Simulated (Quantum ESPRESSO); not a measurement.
# CuO (Tenorite) (Cc) in Quantum ESPRESSO: further runs

The runs below take CuO (Tenorite) through band structure, with PBE, LDA.

Program: Quantum ESPRESSO 7.5. These are calculated values, not measurements. Logs are shortened: lines on timing, memory, paths and dates and some standing lists are left out, and cuts for length are marked.

### 1 The structure

It takes space group Cc (No. 9, monoclinic). Conventional cell: a = 4.689 Å, b = 3.427 Å, c = 5.132 Å, α = 90.00°, β = 99.65°, γ = 90.00°. Cu (site symmetry 1) has 4 O at 1.91 to 2.02 Å as nearest neighbours. O (site symmetry 1) has 4 Cu at 1.91 to 2.02 Å as nearest neighbours.

### 2 Band structure, PBE

File pw.in:

```
&CONTROL
  calculation = 'scf'
  prefix = 'pwscf'
  outdir = './tmp'
  pseudo_dir = './pseudo'
  tprnfor = .true.
  tstress = .true.
  disk_io = 'low'
/
&SYSTEM
  ibrav = 0
  celldm(1) = 8
  nat = 4
  ntyp = 2
  ecutwfc = 92
  nbnd = 34
  occupations = 'smearing'
  smearing = 'fd'
  degauss = 0.00367493
/
&ELECTRONS
  conv_thr = 8d-10
  electron_maxstep = 120
  mixing_beta = 0.5
/
ATOMIC_SPECIES
Cu    63.5460 Cu.upf
O     15.9990 O.upf
CELL_PARAMETERS alat
  0.5538432947630  -0.4047320927417   0.0000000000000
  0.5538432947630   0.4047320927417   0.0000000000000
 -0.2032765058352   0.0000000000000   1.1951186408959
ATOMIC_POSITIONS crystal
Cu     0.4968000000    0.0032000000    0.5000000000
Cu     0.0032000000    0.4968000000    0.0000000000
O      0.4056000000    0.5714000000    0.7537000000
O      0.5714000000    0.4056000000    0.2537000000
K_POINTS automatic
10 10 5 0 0 0
```

File bands.in:

```
&CONTROL
  calculation = 'bands'
  prefix = 'pwscf'
  outdir = './tmp'
  pseudo_dir = './pseudo'
  disk_io = 'low'
  verbosity = 'high'
/
&SYSTEM
  ibrav = 0
  celldm(1) = 8
  nat = 4
  ntyp = 2
  ecutwfc = 92
  nbnd = 34
  occupations = 'smearing'
  smearing = 'fd'
  degauss = 0.00367493
/
&ELECTRONS
  conv_thr = 1d-08
  electron_maxstep = 120
  mixing_beta = 0.5
  diago_full_acc = .true.
  startingwfc = 'random'
/
ATOMIC_SPECIES
Cu    63.5460 Cu.upf
O     15.9990 O.upf
CELL_PARAMETERS alat
  0.5538432947630  -0.4047320927417   0.0000000000000
  0.5538432947630   0.4047320927417   0.0000000000000
 -0.2032765058352   0.0000000000000   1.1951186408959
ATOMIC_POSITIONS crystal
Cu     0.4968000000    0.0032000000    0.5000000000
Cu     0.0032000000    0.4968000000    0.0000000000
O      0.4056000000    0.5714000000    0.7537000000
O      0.5714000000    0.4056000000    0.2537000000
K_POINTS crystal
60
 0.0000000000  0.0000000000  0.0000000000 1
-0.0625000000 -0.0625000000  0.0000000000 1
-0.1250000000 -0.1250000000  0.0000000000 1
-0.1875000000 -0.1875000000  0.0000000000 1
-0.2500000000 -0.2500000000  0.0000000000 1
-0.3125000000 -0.3125000000  0.0000000000 1
-0.3750000000 -0.3750000000  0.0000000000 1
-0.4375000000 -0.4375000000  0.0000000000 1
-0.5000000000 -0.5000000000  0.0000000000 1
-0.5124731437 -0.5124731437  0.1628207747 1
-0.5249462874 -0.5249462874  0.3256415493 1
-0.5000000000 -0.5000000000  0.5000000000 1
-0.5668390452 -0.4331609548  0.5000000000 1
-0.6336780905 -0.3663219095  0.5000000000 1
-0.3663219095  0.3663219095  0.5000000000 1
-0.3205316708  0.3205316708  0.5000000000 1
-0.2747414321  0.2747414321  0.5000000000 1
-0.2289511934  0.2289511934  0.5000000000 1
-0.1831609548  0.1831609548  0.5000000000 1
-0.1373707161  0.1373707161  0.5000000000 1
-0.0915804774  0.0915804774  0.5000000000 1
-0.0457902387  0.0457902387  0.5000000000 1
 0.0000000000  0.0000000000  0.5000000000 1
-0.0593817141 -0.0593817141  0.5217948063 1
-0.1187634282 -0.1187634282  0.5435896127 1
-0.1781451422 -0.1781451422  0.5653844190 1
-0.2375268563 -0.2375268563  0.5871792253 1
-0.2969085704 -0.2969085704  0.6089740317 1
-0.3562902845 -0.3562902845  0.6307688380 1
-0.4156719985 -0.4156719985  0.6525636443 1
-0.4750537126 -0.4750537126  0.6743584507 1
-0.5000000000 -0.5000000000  0.0000000000 1
-0.5563157068 -0.4436842932  0.0000000000 1
-0.6126314136 -0.3873685864  0.0000000000 1
-0.3873685864  0.3873685864  0.0000000000 1
-0.3443276323  0.3443276323  0.0000000000 1
-0.3012866783  0.3012866783  0.0000000000 1
-0.2582457243  0.2582457243  0.0000000000 1
-0.2152047702  0.2152047702  0.0000000000 1
-0.1721638162  0.1721638162  0.0000000000 1
-0.1291228621  0.1291228621  0.0000000000 1
-0.0860819081  0.0860819081  0.0000000000 1
-0.0430409540  0.0430409540  0.0000000000 1
 0.0000000000  0.0000000000  0.0000000000 1
-0.0714285714  0.0000000000  0.0000000000 1
-0.1428571429  0.0000000000  0.0000000000 1
-0.2142857143  0.0000000000  0.0000000000 1
-0.2857142857  0.0000000000  0.0000000000 1
-0.3571428571  0.0000000000  0.0000000000 1
-0.4285714286  0.0000000000  0.0000000000 1
-0.5000000000  0.0000000000  0.0000000000 1
-0.5000000000  0.0000000000  0.5000000000 1
-0.4375000000  0.0000000000  0.4375000000 1
-0.3750000000  0.0000000000  0.3750000000 1
-0.3125000000  0.0000000000  0.3125000000 1
-0.2500000000  0.0000000000  0.2500000000 1
-0.1875000000  0.0000000000  0.1875000000 1
-0.1250000000  0.0000000000  0.1250000000 1
-0.0625000000  0.0000000000  0.0625000000 1
 0.0000000000  0.0000000000  0.0000000000 1
```

Potentials or basis: unnamed-code NC SR PBE.

Started as:

```bash
$ OMP_NUM_THREADS=1 pw.x -in pw.in > pw.out
$ OMP_NUM_THREADS=1 pw.x -in bands.in > bands.out
```

pw.out:

```text
[... set-up lines left out ...]
     Self-consistent Calculation

     iteration #  1     ecut=    92.00 Ry     beta= 0.50
     Davidson diagonalization with overlap
     ethr =  1.00E-02,  avg # of iterations =  4.6

     total energy              =    -826.13017231 Ry
     estimated scf accuracy    <       2.01392858 Ry

     iteration #  2     ecut=    92.00 Ry     beta= 0.50
     Davidson diagonalization with overlap
     ethr =  4.03E-03,  avg # of iterations =  2.0

     total energy              =    -826.67991673 Ry
     estimated scf accuracy    <       2.65645778 Ry

     iteration #  3     ecut=    92.00 Ry     beta= 0.50
     Davidson diagonalization with overlap
     ethr =  4.03E-03,  avg # of iterations =  1.8

     total energy              =    -827.06056990 Ry
     estimated scf accuracy    <       0.01568708 Ry

     iteration #  4     ecut=    92.00 Ry     beta= 0.50
     Davidson diagonalization with overlap
     ethr =  3.14E-05,  avg # of iterations =  2.9

     total energy              =    -827.06798169 Ry
     estimated scf accuracy    <       0.00553565 Ry

     iteration #  5     ecut=    92.00 Ry     beta= 0.50
     Davidson diagonalization with overlap
     ethr =  1.11E-05,  avg # of iterations =  2.2

     total energy              =    -827.06877741 Ry
     estimated scf accuracy    <       0.00025369 Ry

     iteration #  6     ecut=    92.00 Ry     beta= 0.50
     Davidson diagonalization with overlap
     ethr =  5.07E-07,  avg # of iterations =  2.4

     total energy              =    -827.06880064 Ry
     estimated scf accuracy    <       0.00023266 Ry

     iteration #  7     ecut=    92.00 Ry     beta= 0.50
     Davidson diagonalization with overlap
     ethr =  4.65E-07,  avg # of iterations =  2.0

     total energy              =    -827.06883011 Ry
     estimated scf accuracy    <       0.00000338 Ry

     iteration #  8     ecut=    92.00 Ry     beta= 0.50
     Davidson diagonalization with overlap
     ethr =  6.76E-09,  avg # of iterations =  2.1

     total energy              =    -827.06883088 Ry
     estimated scf accuracy    <       0.00000076 Ry

     iteration #  9     ecut=    92.00 Ry     beta= 0.50
     Davidson diagonalization with overlap
     ethr =  1.53E-09,  avg # of iterations =  1.0

     total energy              =    -827.06883092 Ry
     estimated scf accuracy    <       0.00000007 Ry

     iteration # 10     ecut=    92.00 Ry     beta= 0.50
     Davidson diagonalization with overlap
     ethr =  1.42E-10,  avg # of iterations =  2.0

     total energy              =    -827.06883093 Ry
     estimated scf accuracy    <          5.1E-09 Ry

     iteration # 11     ecut=    92.00 Ry     beta= 0.50
     Davidson diagonalization with overlap
     ethr =  1.01E-11,  avg # of iterations =  2.0

     End of self-consistent calculation

     Number of k-points >= 100: set verbosity='high' to print the bands.

     the Fermi energy is    12.4815 ev

!    total energy              =    -827.06883093 Ry
     estimated scf accuracy    <          2.3E-10 Ry
     smearing contrib. (-TS)   =      -0.00142836 Ry
     internal energy E=F+TS    =    -827.06740258 Ry

     The total energy is F=E-TS. E is the sum of the following terms:
     one-electron contribution =    -490.60719891 Ry
     hartree contribution      =     272.16500358 Ry
     xc contribution           =    -112.00681993 Ry
     ewald contribution        =    -496.61838731 Ry

     convergence has been achieved in  11 iterations

     Forces acting on atoms (cartesian axes, Ry/au):

     atom    1 type  1   force =    -0.02469322   -0.01365939    0.00957750
     atom    2 type  1   force =    -0.02469322    0.01365939    0.00957750
     atom    3 type  2   force =     0.02469322   -0.01160246   -0.00957750
     atom    4 type  2   force =     0.02469322    0.01160246   -0.00957750

     Total force =     0.058722     Total SCF correction =     0.000007

     Computing stress (Cartesian axis) and pressure

          total   stress  (Ry/bohr**3)                   (kbar)     P=       56.66
   0.00036877   0.00000000  -0.00011473           54.25        0.00      -16.88
  -0.00000000   0.00044838  -0.00000000           -0.00       65.96       -0.00
  -0.00011473   0.00000000   0.00033835          -16.88        0.00       49.77

=------------------------------------------------------------------------------=
   JOB DONE.
=------------------------------------------------------------------------------=
```

It took 7.3 min on 1 thread of Arm Neoverse V1, shared host; peak memory 0.38 GiB.

What came out:

```
Free energy            : -11252.8447 eV
Pressure               : 5.7 GPa
Largest force          : 0.766 eV/Å
Band gap on the k mesh : none (metal or under the smearing width)
```

Forces on the atoms (eV/Å):
```
Cu  -0.635 -0.351  0.246
Cu  -0.635  0.351  0.246
O    0.635 -0.298 -0.246
O    0.635  0.298 -0.246
```

Levels at the corners of the path, in eV from the Fermi level:
```
point  band 22  band 23  band 24  band 25  band 26  band 27  band 28  band 29
    Γ    -2.15    -2.07    -1.59     0.22     0.91     1.69     6.03     8.12
    Y    -2.05    -1.66    -1.14    -0.60     1.06     3.37     7.03     8.54
    F    -1.78    -1.30    -1.25    -0.63     0.19     4.26     6.14     8.70
    L    -1.60    -1.23    -1.23    -0.42    -0.42     5.22     5.22     8.98
    I    -1.74    -1.41    -1.41    -0.28    -0.28     5.85     5.85     9.06
   I1    -1.74    -1.41    -1.41    -0.28    -0.28     5.85     5.85     9.06
    Z    -2.17    -1.43    -1.43     0.24     0.24     3.91     3.91    11.67
   F1    -1.78    -1.30    -1.25    -0.63     0.19     4.26     6.14     8.70
    Y    -2.05    -1.66    -1.14    -0.60     1.06     3.37     7.03     8.54
   X1    -1.94    -1.38    -1.29    -1.21     0.88     4.87     7.19     7.67
    X    -1.94    -1.38    -1.29    -1.21     0.88     4.87     7.19     7.67
    Γ    -2.15    -2.07    -1.59     0.22     0.91     1.69     6.03     8.12
    N    -1.53    -1.44    -1.33    -0.04     0.28     4.88     6.29     6.92
    M    -2.08    -1.67    -1.53    -0.08     0.73     5.12     6.49     8.08
    Γ    -2.15    -2.07    -1.59     0.22     0.91     1.69     6.03     8.12
```

Caveat: the run has no spin polarisation; semilocal functionals often make such compounds metallic where correlation or magnetic order opens a gap, which also shifts bond lengths.

### 3 Band structure, LDA

pw.in, as its differences from that of step 2:

```diff
@@ -14,3 +14,4 @@
   ntyp = 2
-  ecutwfc = 92
+  ecutwfc = 56
+  ecutrho = 448
   nbnd = 34
@@ -26,4 +27,4 @@
 ATOMIC_SPECIES
-Cu    63.5460 Cu.upf
-O     15.9990 O.upf
+Cu    63.5460 cu_lda_v1.2.uspp.F.UPF
+O     15.9990 o_lda_v1.2.uspp.F.UPF
 CELL_PARAMETERS alat
```

bands.in, as its differences from that of step 2:

```diff
@@ -13,3 +13,4 @@
   ntyp = 2
-  ecutwfc = 92
+  ecutwfc = 56
+  ecutrho = 448
   nbnd = 34
@@ -27,4 +28,4 @@
 ATOMIC_SPECIES
-Cu    63.5460 Cu.upf
-O     15.9990 O.upf
+Cu    63.5460 cu_lda_v1.2.uspp.F.UPF
+O     15.9990 o_lda_v1.2.uspp.F.UPF
 CELL_PARAMETERS alat
```

Potentials or basis: GBRV 1.5 LDA.

Started as:

```bash
$ OMP_NUM_THREADS=1 pw.x -in pw.in > pw.out
$ OMP_NUM_THREADS=1 pw.x -in bands.in > bands.out
```

Wall time 4.3 min (1 thread of Arm Neoverse V1, shared host); peak memory 0.32 GiB.

The run converged. Its results:

- Free energy: -11857.9694 eV
- Pressure: -8.7 GPa
- Largest force: 0.793 eV/Å
- Band gap on the k mesh: none (metal or under the smearing width)

Forces in eV/Å, atoms in the order of the input:
```
Cu  -0.588 -0.307  0.222
Cu  -0.588  0.307  0.222
O    0.588 -0.484 -0.222
O    0.588  0.484 -0.222
```

Stress tensor (GPa, compression positive):
```
 -9.57   0.00  -0.54
  0.00  -5.48   0.00
 -0.54   0.00 -11.17
```

Levels at the corners of the path, in eV from the Fermi level:
| point | band 21 | band 22 | band 23 | band 24 | band 25 | band 26 | band 27 | band 28 | band 29 | band 30 |
| --- | --- | --- | --- | --- | --- | --- | --- | --- | --- | --- |
| Γ | -2.37 | -2.26 | -2.17 | -1.68 | 0.22 | 0.93 | 1.65 | 5.88 | 7.98 | 13.06 |
| Y | -2.17 | -2.16 | -1.66 | -1.25 | -0.67 | 1.07 | 3.18 | 6.80 | 8.33 | 9.77 |
| F | -1.94 | -1.88 | -1.36 | -1.34 | -0.66 | 0.20 | 4.07 | 5.95 | 8.48 | 9.27 |
| L | -1.69 | -1.69 | -1.33 | -1.33 | -0.41 | -0.41 | 5.04 | 5.04 | 8.77 | 8.77 |
| I | -1.84 | -1.84 | -1.52 | -1.52 | -0.29 | -0.29 | 5.68 | 5.68 | 8.85 | 8.85 |
| I1 | -1.84 | -1.84 | -1.52 | -1.52 | -0.29 | -0.29 | 5.68 | 5.68 | 8.85 | 8.85 |
| Z | -2.27 | -2.27 | -1.50 | -1.50 | 0.25 | 0.25 | 3.84 | 3.84 | 11.46 | 11.46 |
| F1 | -1.94 | -1.88 | -1.36 | -1.34 | -0.66 | 0.20 | 4.07 | 5.95 | 8.48 | 9.27 |
| Y | -2.17 | -2.16 | -1.66 | -1.25 | -0.67 | 1.07 | 3.18 | 6.80 | 8.33 | 9.77 |
| X1 | -2.10 | -2.04 | -1.41 | -1.35 | -1.31 | 0.89 | 4.71 | 6.98 | 7.44 | 9.62 |
| X | -2.10 | -2.04 | -1.41 | -1.35 | -1.31 | 0.89 | 4.71 | 6.98 | 7.44 | 9.62 |
| Γ | -2.37 | -2.26 | -2.17 | -1.68 | 0.22 | 0.93 | 1.65 | 5.88 | 7.98 | 13.06 |
| N | -2.08 | -1.63 | -1.52 | -1.42 | -0.03 | 0.29 | 4.67 | 6.13 | 6.79 | 10.87 |
| M | -2.24 | -2.19 | -1.75 | -1.64 | -0.09 | 0.74 | 4.96 | 6.34 | 7.89 | 8.34 |
| Γ | -2.37 | -2.26 | -2.17 | -1.68 | 0.22 | 0.93 | 1.65 | 5.88 | 7.98 | 13.06 |

Caveat: the run has no spin polarisation; semilocal functionals often make such compounds metallic where correlation or magnetic order opens a gap, which also shifts bond lengths. With open d or f shells a metallic result of LDA can be an artefact of self-interaction; +U or a hybrid may open a gap.
